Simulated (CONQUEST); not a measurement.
TaRu:

```
CELL_PARAMETERS angstrom
3.18700 0.00000 0.00000
0.00000 3.18700 0.00000
0.00000 0.00000 3.18700
ATOMIC_POSITIONS crystal
Ta 0.50000 0.50000 0.50000
Ru 0.00000 0.00000 0.00000
```

- Program: CONQUEST 1.3
- Task: single point
- Functional: PBE
- Potentials or basis: PseudoDojo NC PBE, DZP, grid cutoff 120 Ha
- k mesh: 8 × 8 × 8
- Occupations: fermi-dirac, width 0.05 eV
- Spin: no spin polarisation

On this cell: pressure -1.0 GPa; largest force zero by symmetry; band gap on the k mesh none (metal or under the smearing width).

The same run follows on a disturbed copy (atoms moved at random, drawn with an rms of 0.05 Å):

```
CELL_PARAMETERS angstrom
3.18700 0.00000 0.00000
0.00000 3.18700 0.00000
0.00000 0.00000 3.18700
ATOMIC_POSITIONS crystal
Ta 0.50697 0.49952 0.51575
Ru 0.00617 0.98340 0.00235
```

Q: What changes?

A: The energy (extrapolated to zero smearing) moves by +5.6 meV/atom; pressure -0.5 GPa; largest force 0.340 eV/Å; band gap on the k mesh none (metal or under the smearing width).

Forces on the atoms (eV/Å):
```
Ta  -0.006 -0.260 -0.219
Ru   0.002  0.257  0.211
```

Stress tensor (GPa, compression positive):
```
-0.16 -0.01  0.04
-0.01 -0.83  0.14
 0.04  0.14 -0.47
```

Caveats: the basis of atomic orbitals isn't converged, which shifts pressures, moduli and gaps.

Cost: of two timed runs behind this (PBE single point), the shorter took 62 s of wall time and the longer 64 s, on one thread of AMD EPYC 9R45 (Zen 5). Launch command: `Conquest`. The hosts were shared with other jobs.
